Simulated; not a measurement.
**NbRu: further runs on the relaxed cell**

The task here is to estimate one member of a computed series from the others.

Computed with an electronic-structure code (DFT PBEsol, scalar-relativistic, plane waves, PAW, unless a step's input says otherwise).

2 further runs of the same task are left out: 2 set aside as unsound or not needed.

## Starting point

The structure is cubic, space group Pm-3m (No. 221). Conventional cell: a = 3.139 Å, b = 3.139 Å, c = 3.139 Å, α = 90.00°, β = 90.00°, γ = 90.00°. Nb (site symmetry m-3m) is surrounded by 8 Ru at 2.72 Å. Ru (site symmetry m-3m) is surrounded by 8 Nb at 2.72 Å.

As a file:

```cif
data_structure
_symmetry_space_group_name_H-M 'P 1'
_symmetry_Int_Tables_number 1
_cell_length_a 3.1392
_cell_length_b 3.1392
_cell_length_c 3.1392
_cell_angle_alpha 90.000
_cell_angle_beta 90.000
_cell_angle_gamma 90.000
_cell_volume 30.94
loop_
_atom_site_label
_atom_site_type_symbol
_atom_site_fract_x
_atom_site_fract_y
_atom_site_fract_z
_atom_site_occupancy
Nb1 Nb 0.00000 0.00000 0.00000 1
Ru1 Ru 0.50000 0.50000 0.50000 1
```

This cell was relaxed beforehand with the same method: volume 15.47 Å³/atom, gap on the mesh none (metal).

The first run:

Input file input.yaml:

```yaml
crystal:
  lattice:
    - [3.1391864017, 0.0, 0.0]
    - [0.0, 3.1391864017, 0.0]
    - [0.0, 0.0, 3.1391864017]
  atoms:
    - { symbol: Nb, position: [0.0, 0.0, 0.0] }
    - { symbol: Ru, position: [0.5, 0.5, 0.5] }
basis:
  ecutwfc: 420
kpoints:
  mp_grid: { grid: [14, 14, 14] }
  band_path:
    path:
      - [[0.0, 0.0, 0.0], [0.0, 0.5, 0.0], [0.5, 0.5, 0.0], [0.0, 0.0, 0.0], [0.5, 0.5, 0.5], [0.0, 0.5, 0.0]]
      - [[0.5, 0.5, 0.5], [0.5, 0.5, 0.0]]
    npoints: 14
hamiltonian:
  xc: pbesol
scf:
  occupations: { method: gaussian, width: 0.1 }
  n_extra_bands: 6
output:
  forces: true
  stress: true
  eigenvalues: true
  populations: true
  dos: { projected: true, de: 0.02, nscf_kmesh: { grid: [21, 21, 21] } }
  bader: true
  write_density: true
  write_potential: true
  elf: true
  volumetric_format: npy
```

Started as:

```
dft run input.yaml --threads 1 --pin off --max-ram 2560MiB --backend cpu --events-out ev --progress --plain --runs-dir out
```

Steps of the session up to this table: Static run: bands, density of states and charges; The cell as listed, for comparison; The cell scaled to 0.97 of its volume; Volume × 1.03; Point at V/V0 = 0.94; Point at V/V0 = 1.06; Volume × 0.91; Point at V/V0 = 1.10; Volume × 0.88.

One table of the session follows, with a row left open; its other results are not shown here.

It belongs to the step «Fit of the equation of state». 

```
volume (Å³/atom)  energy above the lowest point (meV/atom)  pressure (GPa)
          13.611                                     219.5           42.49
          14.075                                     116.3           29.25
          14.539                                      48.6           17.92
          15.004                                      11.3            8.24
          15.468                                       0.0           -0.01
          15.932                                         ?               ?
          16.396                                      40.3          -13.04
          17.014                                     104.1          -19.67
```

**Question.** Estimate the row for volume (Å³/atom) = 15.932.

Worked estimate for «energy above the lowest point (meV/atom)». A straight line through the neighbours (15.468, 0.0) and (16.396, 40.3) gives 0.0 + (40.3 − 0.0) × (15.932 − 15.468) / (16.396 − 15.468) = 20.1; a parabola fitted to 4 rows on both sides gives 11.1.

**Answer.** energy above the lowest point (meV/atom): 10.7; pressure (GPa): -7.04. In «energy above the lowest point (meV/atom)» the line misses by +9.4 and the parabola by +0.4.

Wall time of the runs with 2 atoms in the input, where recorded: PBEsol single point (9 runs), 10 to 72 s each; PBEsol cell relaxation, 51 s. They ran on one thread of Intel Xeon at 2.5 GHz (Skylake/Cascade Lake). Each time covers all that its run computed. The hosts were shared, and the program was a development build.
